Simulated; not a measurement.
## BW2 (I4/mcm)

All numbers below come from an electronic-structure code, DFT r2SCAN, scalar-relativistic, plane waves, PAW.

Settings: cutoff 500 eV, Γ-centred mesh 10×10×10 on the computed 6-atom cell, Gaussian smearing of 0.10 eV; no spin polarisation.

The structure is relaxed at this level of theory with its symmetry kept. Whether it is the stable form of this composition wasn't checked.

```yaml
crystal:
  lattice:
    - [-2.77975, 2.77975, 2.38048]
    - [2.77975, -2.77975, 2.38048]
    - [2.77975, 2.77975, -2.38048]
  atoms:
    - { symbol: B, position: [0.25000, 0.25000, 0.00000] }
    - { symbol: B, position: [0.75000, 0.75000, 0.00000] }
    - { symbol: W, position: [0.66994, 0.16994, 0.83987] }
    - { symbol: W, position: [0.16994, 0.33006, 0.50000] }
    - { symbol: W, position: [0.33006, 0.83006, 0.16013] }
    - { symbol: W, position: [0.83006, 0.66994, 0.50000] }
```

| Quantity | Value |
| --- | --- |
| Space group | I4/mcm (No. 140) |
| Volume per atom | 12.26 Å³ |
| Formation energy from the elements' standard states (uncorrected) | -0.264 eV/atom |
| Generalised Kohn–Sham band gap | none (metal) |
| Density of states at the Fermi level | 3.02 states/eV per cell |
| Löwdin character within 0.5 eV of the Fermi level | W 5d 89 % |
| Bulk modulus | 346 GPa |
| Its pressure derivative | 4.1 |
| Bader charges (e) | B (2 in the cell) -1.06, W (4 in the cell) 0.53 |

Spin-orbit coupling is left out, which matters for the bands of heavy elements.

Run times: 8 of the runs behind this took 1.6 s to 3.5 min of wall time each (median 2.5 min), on 1 to 8 threads of Arm Neoverse V1 (where recorded). Among them: r2SCAN fixed-volume relaxation (4 runs), 2.3 to 2.7 min each on one thread; r2SCAN cell relaxation, 3.2 min on one thread; r2SCAN single point, 3.5 min on one thread. This isn't a like-for-like benchmark. Some hosts were shared, and the program was a development build.
